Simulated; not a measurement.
BaSi2: strain energy, fitted

BaSi2, P-3m1, a = 4.070 Å, c = 5.337 Å. The structure is a COD entry; whether it is the stable form wasn't checked. The program: PBE, PAW, 420 eV, Γ-centred 12×12×8 mesh on 3 atoms, Gaussian smearing 0.10 eV; no spin polarisation. Series: equal strain along all axes, cell held, atoms relaxed; x is the strain in per cent. y is the free energy over the unstrained cell, V0 = 25.524 Å³/atom.

```
x (%) y (meV/atom)
 -4.5         89.84
 -3.0             ?
 -1.5          8.95
  0.0          0.00
  1.5          7.88
  3.0         29.68
  4.5         63.41
```

Task: Fit y = c2 x² + c3 x³ to the other rows, turn c2 into a modulus, and predict the missing energy.

Result: Least squares on the rows shown. y = 3.7791 x² − 0.14569 x³. In eV per unit strain² c2 is 37.79; the stiffness is B for this strain (E = 9/2 B V0 ε², shape held): 2 × 37.79 × 160.2 / (9 × 25.524) = 53 GPa. At x = -3.0 the fit asked for gives 37.95 meV/atom. The run gave 37.79 meV/atom, so the fit is 0.16 meV/atom too high, within the rms miss on the fitted rows (0.20 meV/atom).

Wall time of the runs with 3 atoms in the input, where recorded: PBE single point, 8.6 s; PBE relaxation (6 runs), 17 to 24 s each. They ran on one thread (processor not recorded). The times give a sense of scale, and aren't a controlled comparison. The program was a development build.
